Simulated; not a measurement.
A run of the program is set up as follows.

File input.yaml:

```yaml
crystal:
  lattice:
    - [1.5136240179, 0.8738912342, 4.9555283065]
    - [-1.5136240179, 0.8738912342, 4.9555283065]
    - [0.0, -1.7477824684, 4.9555283065]
  atoms:
    - { symbol: Ti, position: [0.25076658, 0.25076658, 0.25076658] }
    - { symbol: Ti, position: [0.74923342, 0.74923342, 0.74923342] }
    - { symbol: "N", position: [0.5, 0.5, 0.5] }
    - { symbol: C, position: [0.0, 0.0, 0.0] }
hamiltonian:
  xc: lda
  pseudopotentials: { kind: paw }
kpoints:
  mp_grid: { grid: [10, 10, 10] }
  band_path:
    path:
      - [[0.0, 0.0, 0.0], [0.5, 0.0, 0.0], [0.5, 0.1873987805, -0.1873987805]]
      - [[0.8126012195, 0.5, 0.1873987805], [0.5, 0.5, 0.5], [0.0, 0.0, 0.0], [0.3436993902, 0.0, -0.3436993902]]
      - [[0.6563006098, 0.3436993902, 0.0], [0.5, 0.5, 0.0], [0.6563006098, 0.6563006098, 0.1873987805], [0.5, 0.5, 0.5]]
      - [[0.5, 0.0, 0.0], [0.8126012195, 0.3436993902, 0.3436993902]]
    npoints: 14
scf:
  occupations: { method: fermi_dirac, width: 0.05 }
  n_extra_bands: 10
output:
  forces: true
  stress: true
  eigenvalues: true
  fatbands: true
```

Potentials or basis: built-in PAW.

Run with:

```sh
$ dft run input.yaml --threads 2 --pin off --max-ram 5632MiB --backend cpu --events-out ev --progress --plain --runs-dir out
```

**Question.** Predict the largest force.

**Answer.** 0.132 eV/Å.

**Question.** Predict the band gap on the k mesh.

**Answer.** None (metal or under the smearing width).

**Question.** Predict the pressure.

**Answer.** -13.1 GPa.

Forces on the atoms (eV/Å):
```
Ti   0.000  0.000 -0.132
Ti   0.000  0.000  0.132
N    0.000  0.000  0.000
C    0.000  0.000  0.000
```

Caveat: the pressure holds a Pulay correction of +0.5 GPa for the finite cutoff; the PAW data sets come from PBE, with cores solved anew for the run's functional, which leaves a small shift of forces and pressure.

The LDA band structure behind this (4 atoms in its input) took 6 s of wall time on 2 threads of Arm Neoverse V1, with a peak memory of 0.38 GiB. The host was shared with other jobs. The program was a development build.
